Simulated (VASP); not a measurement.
## PbO2: single point with PBE

Crystal: PbO2.

```
Pb O
1.0
     0.00000    2.57000    2.57000
     2.57000    0.00000    2.57000
     2.57000    2.57000    0.00000
Pb O
1 2
Direct
  0.00000 0.00000 0.00000
  0.25000 0.25000 0.25000
  0.75000 0.75000 0.75000
```

- Program: VASP 6.6.1
- Task: single point
- Functional: PBE
- Potentials or basis: VASP PAW PBE potentials, release 64 (Pb_d, O)
- Cutoff: 520 eV
- k mesh: 6 × 6 × 6
- Occupations: fermi-dirac, width 0.02 eV
- Spin: no spin polarisation

The pressure is 29.9 GPa and the band gap on the k mesh is none (metal or under the smearing width).

Levels at points of the mesh, in eV from the Fermi level:
```tsv
k point	band 10	band 11	band 12	band 13	band 14	band 15	band 16	band 17
(0.00, 0.00, 0.00)	-2.25	-1.58	-1.58	-1.58	-1.54	7.36	7.36	7.36
(0.50, 0.00, 0.00)	-3.47	-3.47	-1.67	-1.67	3.55	7.65	10.67	10.67
(0.50, 0.50, 0.00)	-5.50	-0.46	-0.21	-0.21	2.35	7.20	9.74	12.33
```

Wall time 10 s on 1 thread of Intel(R) Xeon(R) Platinum 8488C (Sapphire Rapids), with other jobs on the host, peak memory 0.15 GiB.

Caveat: the pressure on the cell as given is tens of GPa. The run has no spin-orbit coupling, so splittings on Pb are missing.
